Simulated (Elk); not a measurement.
## An inverse problem

Cell vectors (Å):

```
0.0000 2.7030 2.7030
2.7030 0.0000 2.7030
2.7030 2.7030 0.0000
```

| atom | a | b | c |
| --- | --- | --- | --- |
| Si | 0.2500 | 0.2500 | 0.2500 |
| Si | 0.7500 | 0.7500 | 0.7500 |
| X | 0.0000 | 0.0000 | 0.0000 |

The calculation used LDA, all-electron APW+lo in Elk 11.2.3 with local patches, scalar-relativistic. k mesh 12×12×12, line width of 0.136 eV, RKmax 7.5.

Independent-particle optical response of a crystal from Kohn-Sham bands on the k mesh, Lorentzian lines, Drude term, no local fields or excitons; Cartesian axes as in the cell vectors.

| Item | Value |
| --- | --- |
| Line width | 0.1361 eV |
| Further gaussian width | 0.3 eV |

```csv
photon energy (eV),dielectric imag xx
0.8,47.95
1.6,16.96
2.4,21.98
3.2,18.52
4,12.76
4.8,13.2
5.6,11.62
6.4,9.3
7.2,5.68
8,4.6
8.8,3.32
9.6,2.48
10.4,1.94
11.2,1.57
12,1.25
12.8,1.08
13.6,0.75
14.4,0.64
15.2,0.59
16,0.51
16.8,0.46
17.6,0.41
18.4,0.35
19.2,0.32
20,0.31
```

Q: All X atoms are one element. Which one was computed?

A: Ni; the crystal is Si2Ni (Fm-3m).

Caveats: this read-out of Elk was held against a second program or published values on a few crystals only; spectra summed at the mesh points alone.

Timing: a run of the Elk calculation behind this (3 atoms in its input) took 3.7 s of wall time on 2 threads of Arm Neoverse V1. Command: `OMP_NUM_THREADS=2 elk`. The host was shared with other jobs, which can slow a run.
